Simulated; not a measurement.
Where the states of SrGaSiH lie

Space group P3m1 (No. 156). a = 4.188 Å, b = 4.188 Å, c = 5.003 Å, α = 90.00°, β = 90.00°, γ = 120.00°
| atom | site | symmetry | x | y | z |
| --- | --- | --- | --- | --- | --- |
| Sr | 1a | 3m. | 0.0000 | 0.0000 | 0.0000 |
| Ga | 1c | 3m. | 0.6667 | 0.3333 | 0.5494 |
| Si | 1b | 3m. | 0.3333 | 0.6667 | 0.4444 |
| H | 1c | 3m. | 0.6667 | 0.3333 | 0.9031 |

The runs use the primitive cell with vectors (4.188, 0.000, 0.000), (-2.094, 3.627, 0.000), (0.000, 0.000, 5.003) Å, to which the k mesh refers.

The cell is COD entry 4124020, as deposited and not checked against the literature; nothing was relaxed.

Level of theory: DFT, PBE, all-electron LAPW, scalar-relativistic.

Settings: a Γ-centred 7×7×5 k mesh, Fermi–Dirac smearing of 0.02 eV, basis error target 0.5 meV/atom, no spin polarisation.

States per eV and cell, averaged over 0.4 eV, from -10.2 to 2.8 eV, with energies (bin centres) from the valence-band top; empty bins are left out. The partial columns, the largest 4 alone, are projections on Löwdin-orthogonalised atomic shells (those that the program's projection atoms carry: the occupied ones and, for some elements, an empty d or f shell; other empty shells have no column), summed over atoms of an element. Weights on diffuse s and p shells depend on that basis and aren't pure angular character.

```json
{"E (eV)": "-10.1", "total": "0.01", "Si 3p": "0.00", "Ga 4p": "0.00", "Si 3s": "0.00", "Ga 4s": "0.00"}
{"E (eV)": "-9.7", "total": "0.34", "Si 3p": "0.01", "Ga 4p": "0.02", "Si 3s": "0.11", "Ga 4s": "0.11"}
{"E (eV)": "-9.3", "total": "0.76", "Si 3p": "0.04", "Ga 4p": "0.06", "Si 3s": "0.26", "Ga 4s": "0.26"}
{"E (eV)": "-8.9", "total": "0.81", "Si 3p": "0.06", "Ga 4p": "0.10", "Si 3s": "0.27", "Ga 4s": "0.26"}
{"E (eV)": "-8.5", "total": "0.93", "Si 3p": "0.09", "Ga 4p": "0.13", "Si 3s": "0.30", "Ga 4s": "0.29"}
{"E (eV)": "-8.1", "total": "1.35", "Si 3p": "0.15", "Ga 4p": "0.19", "Si 3s": "0.43", "Ga 4s": "0.42"}
{"E (eV)": "-7.7", "total": "0.81", "Si 3p": "0.10", "Ga 4p": "0.12", "Si 3s": "0.25", "Ga 4s": "0.25"}
{"E (eV)": "-6.9", "total": "0.02", "Si 3p": "0.00", "Ga 4p": "0.00", "Si 3s": "0.01", "Ga 4s": "0.00"}
{"E (eV)": "-6.5", "total": "1.27", "Si 3p": "0.17", "Ga 4p": "0.29", "Si 3s": "0.37", "Ga 4s": "0.23"}
{"E (eV)": "-6.1", "total": "1.14", "Si 3p": "0.14", "Ga 4p": "0.26", "Si 3s": "0.30", "Ga 4s": "0.18"}
{"E (eV)": "-5.7", "total": "1.44", "Si 3p": "0.13", "Ga 4p": "0.37", "Si 3s": "0.28", "Ga 4s": "0.13"}
{"E (eV)": "-5.3", "total": "0.75", "Si 3p": "0.05", "Ga 4p": "0.19", "Si 3s": "0.15", "Ga 4s": "0.05"}
{"E (eV)": "-4.9", "total": "0.34", "Si 3p": "0.02", "Ga 4p": "0.08", "Si 3s": "0.07", "Ga 4s": "0.01"}
{"E (eV)": "-4.5", "total": "0.04", "Si 3p": "0.00", "Ga 4p": "0.01", "Si 3s": "0.01", "Ga 4s": "0.00"}
{"E (eV)": "-4.1", "total": "0.87", "Si 3p": "0.19", "Ga 4p": "0.29", "Si 3s": "0.01", "Ga 4s": "0.05"}
{"E (eV)": "-3.7", "total": "1.49", "Si 3p": "0.43", "Ga 4p": "0.50", "Si 3s": "0.03", "Ga 4s": "0.09"}
{"E (eV)": "-3.3", "total": "1.45", "Si 3p": "0.46", "Ga 4p": "0.47", "Si 3s": "0.04", "Ga 4s": "0.09"}
{"E (eV)": "-2.9", "total": "1.11", "Si 3p": "0.44", "Ga 4p": "0.39", "Si 3s": "0.03", "Ga 4s": "0.08"}
{"E (eV)": "-2.5", "total": "1.25", "Si 3p": "0.56", "Ga 4p": "0.47", "Si 3s": "0.04", "Ga 4s": "0.07"}
{"E (eV)": "-2.1", "total": "1.42", "Si 3p": "0.70", "Ga 4p": "0.54", "Si 3s": "0.04", "Ga 4s": "0.06"}
{"E (eV)": "-1.7", "total": "1.21", "Si 3p": "0.63", "Ga 4p": "0.45", "Si 3s": "0.02", "Ga 4s": "0.03"}
{"E (eV)": "-1.3", "total": "2.42", "Si 3p": "1.59", "Ga 4p": "0.34", "Si 3s": "0.05", "Ga 4s": "0.03"}
{"E (eV)": "-0.9", "total": "3.20", "Si 3p": "2.09", "Ga 4p": "0.36", "Si 3s": "0.05", "Ga 4s": "0.04"}
{"E (eV)": "-0.5", "total": "0.57", "Si 3p": "0.32", "Ga 4p": "0.10", "Si 3s": "0.00", "Ga 4s": "0.00"}
{"E (eV)": "-0.1", "total": "0.02", "Si 3p": "0.01", "Ga 4p": "0.00", "Si 3s": "0.00", "Ga 4s": "0.00"}
{"E (eV)": "0.7", "total": "0.15", "Si 3p": "0.02", "Ga 4p": "0.05", "Si 3s": "0.02", "Ga 4s": "0.02"}
{"E (eV)": "1.1", "total": "0.70", "Si 3p": "0.07", "Ga 4p": "0.22", "Si 3s": "0.06", "Ga 4s": "0.07"}
{"E (eV)": "1.5", "total": "1.65", "Si 3p": "0.21", "Ga 4p": "0.44", "Si 3s": "0.16", "Ga 4s": "0.20"}
{"E (eV)": "1.9", "total": "2.11", "Si 3p": "0.32", "Ga 4p": "0.44", "Si 3s": "0.15", "Ga 4s": "0.26"}
{"E (eV)": "2.3", "total": "2.32", "Si 3p": "0.35", "Ga 4p": "0.42", "Si 3s": "0.14", "Ga 4s": "0.24"}
{"E (eV)": "2.7", "total": "2.25", "Si 3p": "0.29", "Ga 4p": "0.44", "Si 3s": "0.11", "Ga 4s": "0.15"}
```

Task: Which of the resolved shells contributes most in the top eV of the valence band?

Result: Si 3p, with 62 % of all states there; Ga 4p follows with 14 %.

The run behind this (4 atoms in its input) took 74 s of wall time on one thread (processor not recorded). The program was a development build.
